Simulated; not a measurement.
**Electric field gradients in CrCl₂**

```
CELL_PARAMETERS angstrom
5.97400 0.00000 0.00000
0.00000 6.62400 0.00000
0.00000 0.00000 3.48800
ATOMIC_POSITIONS crystal
Cr 0.00000 0.00000 0.00000
Cr 0.50000 0.50000 0.50000
Cl 0.27800 0.36200 0.00000
Cl 0.72200 0.63800 0.00000
Cl 0.77800 0.13800 0.50000
Cl 0.22200 0.86200 0.50000
```

Atom numbers follow the list: Cr1, Cr2, Cl3, Cl4, Cl5, Cl6.

The conventional cell has a = 5.974 Å, b = 6.624 Å, c = 3.488 Å, α = 90.00°, β = 90.00°, γ = 90.00°. Around Cr (atom 1) lie 4 Cl at 2.37 Å. Cl (atom 3) has 2 Cr at 2.37 Å as nearest neighbours.

The cell is COD entry 9009085, as deposited and not checked against the literature; nothing was relaxed.

Semilocal functionals without U often leave such compounds metallic or with too small a gap, and the real magnetic order may differ.

Other magnetic orders may lie lower; this is the state that the run reached.

All numbers are computed: DFT, PBE, all-electron PAW with datasets made for the crystal, scalar-relativistic; DFT, PBE, PAW with the program's default frozen-core files, scalar-relativistic.

For the crystal-made all-electron datasets (AE datasets): a Γ-centred 5×5×9 k mesh, Fermi–Dirac smearing of 0.08 eV, cutoff 280 eV (chosen by the program for this cell), spin-polarised from start moments Cr1 3, Cr2 3 μB, ending with a cell moment of 8.00 μB. PAW takes a cutoff of 420 eV at this cell. The runs share mesh, smearing and spin set-up.

At some sites the methods part by over 20 %, so those gradients aren't settled.

Vzz is the principal value of largest size of the traceless field-gradient tensor, in 10²¹ V/m², and η = (Vxx − Vyy)/Vzz with |Vzz| ≥ |Vyy| ≥ |Vxx|.

```csv
site,site symmetry,"Vzz (η), AE datasets","Vzz (η), PAW"
Cr1,..2/m,-2.24 (η = 0.38),-1.73 (η = 0.51)
Cl3,..m,-10.70 (η = 0.01),-10.81 (η = 0.01)
```

The Cartesian tensor at Cl3 from AE datasets, in 10²¹ V/m²:

```
-1.35  7.94  0.00
 7.94 -3.96  0.00
 0.00  0.00  5.31
```

Problem. Along which direction does its largest principal axis point?

Solution. (-0.65, 0.76, 0.00) in the Cartesian frame of the cell.

Problem. Taking Q(Cl-35) = -0.0817 b, what quadrupole coupling constant follows at Cl3 from AE datasets?

Solution. Cq = eQVzz/h = 24.180 MHz × -0.0817 × (-10.70) = 21.1 MHz.

Problem. Taking Q(Cr-53) = -0.15 b, what quadrupole coupling constant follows at Cr1 from AE datasets?

Solution. Cq = eQVzz/h = 24.180 MHz × -0.15 × (-2.24) = 8.12 MHz.

Of two timed runs behind this (inputs of 6 atoms), the shorter took 32 s of wall time and the longer 61 s, on 2 threads (processor not recorded). The program was a development build.
